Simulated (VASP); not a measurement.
The system is SbAs.

```
Sb As
1.0
     2.03271    1.17359    3.71659
    -2.03271    1.17359    3.71659
     0.00000   -2.34718    3.71659
Sb As
1 1
Direct
  0.22910 0.22910 0.22910
  0.77090 0.77090 0.77090
```

The cell is a database's computed one.

```yaml
Program: VASP 6.6.1
Task: relaxation of cell and atoms
Functional: PBEsol
Potentials_or_basis: VASP PAW PBE potentials, release 64 (Sb, As)
Cutoff: 600 eV
k_mesh: 12 × 12 × 10
Occupations: gaussian, width 0.03 eV
Spin: no spin polarisation
```

At the start: pressure -1.5 GPa; volume 26.60 Å³/atom.

Problem. Where does the relaxation end?

Solution. Over 11 steps the energy falls by 15.4 meV/atom and the volume is 25.02 Å³/atom (-5.9 %); space group R3m (No. 160, to 0.05 Å).

The path:
```tsv
step	energy change (eV)	largest force (eV/Å)	pressure (GPa)	volume (Å³)
1	0.0000	0.1635	-1.46	53.20
2	-0.0111	0.3055	0.43	51.35
3	-0.0112	0.3168	0.57	51.22
4	-0.0211	0.1856	0.44	50.72
5	-0.0284	0.0302	0.42	49.79
6	-0.0299	0.0550	-0.35	50.32
7	-0.0299	0.0533	-0.30	50.29
8	-0.0307	0.0117	-0.04	50.15
9	-0.0307	0.0188	-0.01	50.13
10	-0.0307	0.0141	-0.02	50.11
11	-0.0308	0.0018	-0.02	50.04
```

Final structure:
```xyz
2
Lattice="2.0313 1.1728 3.5009 -2.0313 1.1728 3.5009 0.0000 -2.3455 3.5009" Properties=species:S:1:pos:R:3 pbc="T T T"
Sb    0.0000    0.0000    2.4600
As    0.0000    0.0000    8.0427
```

Caveat: the PAW data sets were made with another functional, which shifts forces and pressure a little.

The PBEsol cell relaxation behind this (2 atoms in its input) took 5.7 min (wall time) on one MPI rank of Intel Xeon 6975P-C (Granite Rapids). Launch command: `mpirun -np 1 vasp_std > vasp.out`. The host was shared, so the time is rough.
